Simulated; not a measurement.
RbPbCl₃ (Pm-3m) from a database of computed structures at its r2SCAN+rVV10 geometry, run at 4 levels of theory. (Simulation; no magnetic order is allowed.)

The PBE+SOC input:
```yaml
crystal:
  lattice:
    - [5.6175093145, 0.0, 0.0]
    - [0.0, 5.6175093145, 0.0]
    - [0.0, 0.0, 5.6175093145]
  atoms:
    - { symbol: Rb, position: [0.5, 0.5, 0.5] }
    - { symbol: Pb, position: [0.0, 0.0, 0.0] }
    - { symbol: Cl, position: [0.5, 0.0, 0.0] }
    - { symbol: Cl, position: [0.0, 0.5, 0.0] }
    - { symbol: Cl, position: [0.0, 0.0, 0.5] }
kpoints:
  mp_grid: { grid: [4, 4, 4] }
  band_path:
    path: [[0.0, 0.0, 0.0], [0.0, 0.5, 0.0], [0.5, 0.5, 0.0], [0.5, 0.5, 0.5]]
    npoints: 1
hamiltonian:
  xc: pbe
scf:
  occupations: { method: fixed }
  n_extra_bands: 10
magnetization:
  noncollinear: true
  spin_orbit: true
output:
  forces: true
  stress: true
  eigenvalues: true
  write_density: true
  write_potential: true
  elf: true
  volumetric_format: npy
```

Main results, then, where recorded, the levels near the gap in eV from the Fermi energy (columns number the bands from 0), one row a point of the path (Γ, X, M, R):
```
Crystal: 5 atoms, lattice volume = 177.268 Å³
Symmetry: 48 space group operations + 48 with time reversal
Magnetic group: BNS 221.93 (UNI 1595)
```
```
Basis set: ecut = 420 eV, 3431 PW (Γ)
k-points: 10 of 64
SCF converged after 8 iterations
Free energy (F): -18458.531658 eV
Fermi energy:    3.500688 eV
--- Stress (GPa, compression-positive) ---
        1.194967       0.000000       0.000000
        0.000000       1.194967       0.000000
        0.000000       0.000000       1.194967
  P = ⅓ Tr σ = 1.1950 GPa (11.950 kbar)
```
```tsv
band_36	band_37	band_38	band_39	band_40	band_41	band_42	band_43	band_44	band_45	band_46	band_47	band_48	band_49
-2.650	-2.650	-2.592	-2.592	-2.537	-2.537	-2.537	-2.537	2.833	2.833	4.770	4.770	4.770	4.770
-2.727	-2.727	-2.654	-2.654	-2.596	-2.596	-1.685	-1.685	2.622	2.622	4.274	4.274	5.023	5.023
-2.805	-2.805	-2.740	-2.740	-2.221	-2.221	-0.812	-0.812	1.650	1.650	3.011	3.011	4.981	4.981
-2.258	-2.258	-2.191	-2.191	-2.191	-2.191	0.000	0.000	0.739	0.739	2.421	2.421	2.421	2.421
```

The PBE+SOC gap is direct at R: 0.74 eV.

Q: Another run on the same cell gave
```
Basis set: ecut = 500 eV, 4457 PW (Γ)
k-points: 10 of 64
SCF converged after 6 iterations
Free energy (F): -18457.866186 eV
Fermi energy:    3.267846 eV
--- Stress (GPa, compression-positive) ---
        0.569257       0.000000       0.000000
        0.000000       0.569257       0.000000
        0.000000       0.000000       0.569257
  P = ⅓ Tr σ = 0.5693 GPa (5.693 kbar)
```
```tsv
band_18	band_19	band_20	band_21	band_22	band_23	band_24
-2.797	-2.745	-2.745	-2.745	3.327	5.187	5.187
-2.896	-2.792	-2.792	-1.774	3.425	4.871	5.454
-2.966	-2.926	-2.376	-0.851	2.914	2.914	5.350
-2.368	-2.368	-2.368	0.000	2.362	2.362	2.362
```
Which level of theory gave it?

A: It is r2SCAN, on 4×4×4; the blocks that differ from the first input, but for the band path:
```yaml
hamiltonian:
  xc: r2scan
scf:
  occupations: { method: fixed }
  n_extra_bands: 5
```
(magnetization left out)
r2SCAN gives a direct gap of 2.36 eV at R. At this geometry r2SCAN finds +0.57 GPa, compression counted positive: its own equilibrium volume is larger.

HSE06. Against the first input these blocks differ (the band path and keys that only write files left aside):
```yaml
hamiltonian:
  xc: hse06
scf:
  occupations: { method: fixed }
  n_extra_bands: 5
```
(magnetization left out)

```
Basis set: ecut = 420 eV, 3431 PW (Γ)
k-points: 10 of 64
Exchange kernel: α = 0.2500, screened, ω = 0.2079 Å⁻¹, Wigner–Seitz truncation, v(0) = 1046.5384 eV·Å³, q-mesh 4×4×4
hybrid outer 1: dexx = +7.565e-3 eV, tail = 2.50e-5 eV
hybrid outer 2: dexx = +2.664e-7 eV, tail = 5.75e-9 eV, Δε = 2.54e-3 eV
hybrid SCF converged: 2 outer / 9 inner (+2 warm-up)
Free energy (F): -18427.793169 eV
Fermi energy:    3.066440 eV
--- Stress (GPa, compression-positive) ---
        0.889078       0.000000       0.000000
        0.000000       0.889078       0.000000
        0.000000       0.000000       0.889078
  P = ⅓ Tr σ = 0.8891 GPa (8.891 kbar)
```
```tsv
band_18	band_19	band_20	band_21	band_22	band_23	band_24
-3.176	-3.102	-3.102	-3.102	3.585	5.555	5.555
-3.274	-3.159	-3.159	-1.945	3.762	5.151	5.789
-3.352	-3.234	-2.731	-0.930	3.239	3.239	5.823
-2.723	-2.723	-2.723	0.000	2.671	2.671	2.671
```

The HSE06 gap is direct at R: 2.67 eV. The mean pressure is +0.9 GPa (compression positive), so HSE06 would enlarge the cell's volume. The stress of a hybrid is loosely converged here.

DDH-PBE0. Against the first input these blocks differ (the band path and keys that only write files left aside):
```yaml
crystal:
  # lattice and atoms as above
  host: atoms
hamiltonian:
  xc:
    exchange: pbe
    correlation: pbe
    exx: { coeff: inverse_dielectric }
scf:
  occupations: { method: fixed }
  n_extra_bands: 5
```
(magnetization left out)

```
ε∞ on k-mesh 2×2×2 of a primitive cell: xx 3.7706, yy 3.7706, zz 3.7706; 3/Tr ε∞, of that cell with its empty space = 0.26520695485069556
ε∞ on k-mesh 4×4×4 of a primitive cell: xx 3.6041, yy 3.6041, zz 3.6041; 3/Tr ε∞, of that cell with its empty space = 0.2774637636156409; k-mesh period / interband length 9.54, judged at a direct gap of 1.990 eV
ε∞ on k-mesh 6×6×6 of a primitive cell: xx 3.7298, yy 3.7298, zz 3.7298; 3/Tr ε∞, of that cell with its empty space = 0.26811264769589865; k-mesh period / interband length 11.58, judged at a direct gap of 1.994 eV
ε∞ on k-mesh 8×8×8 of a primitive cell: xx 3.7653, yy 3.7653, zz 3.7653; 3/Tr ε∞, of that cell with its empty space = 0.2655851020618669; k-mesh period / interband length 13.90, judged at a direct gap of 1.995 eV
ε∞ on k-mesh 12×12×12 of a primitive cell: xx 3.7769, yy 3.7769, zz 3.7769; 3/Tr ε∞, of that cell with its empty space = 0.2647675719609472; k-mesh period / interband length 19.21, judged at a direct gap of 1.995 eV
Basis set: ecut = 420 eV, 3431 PW (Γ)
k-points: 10 of 64
hybrid outer 1: dexx = +1.384e-2 eV, tail = 2.34e-5 eV
hybrid outer 2: dexx = +2.531e-7 eV, tail = 8.52e-9 eV, Δε = 3.48e-3 eV
hybrid SCF converged: 2 outer / 10 inner (+2 warm-up)
Free energy (F): -18425.567453 eV
Fermi energy:    2.696502 eV
--- Stress (GPa, compression-positive) ---
        0.864149       0.000000       0.000000
        0.000000       0.864149       0.000000
        0.000000       0.000000       0.864149
  P = ⅓ Tr σ = 0.8641 GPa (8.641 kbar)
```
```tsv
band_18	band_19	band_20	band_21	band_22	band_23	band_24
-3.292	-3.215	-3.215	-3.215	4.342	6.324	6.324
-3.394	-3.274	-3.274	-2.005	4.514	5.927	6.553
-3.473	-3.327	-2.838	-0.961	3.981	3.981	6.613
-2.829	-2.829	-2.829	0.000	3.402	3.402	3.402
```

With DDH-PBE0 the gap is 3.40 eV and direct, at R. The mean pressure is +0.9 GPa (compression positive), so DDH-PBE0 would enlarge the cell's volume. (The program warns that its thresholds are loose for a hybrid's stress.)

Totals of different functionals, or with and without spin-orbit coupling, can't be compared.

Only the levels marked +SOC include spin-orbit coupling.

The meshes of the hybrids are coarse, so their gaps aren't converged to the digits shown.

Timing: 8 timed runs behind this (inputs of 5 atoms) took 4.9 s to 7 min of wall time each (median 22 s), on 4 threads of Arm Neoverse N1. Of these: PBE band structure, 4.9 s; r2SCAN single point, 6.3 s; r2SCAN+rVV10 relaxation, 28 s; HSE06 single point, 94 s. Launch command: `dft run input.yaml --threads 4 --pin off --max-ram 5529MiB --backend cpu --events-out ev --progress --plain --runs-dir out`. The times give a sense of scale, and aren't a controlled comparison. The machines were shared with other jobs. The program was a development build.
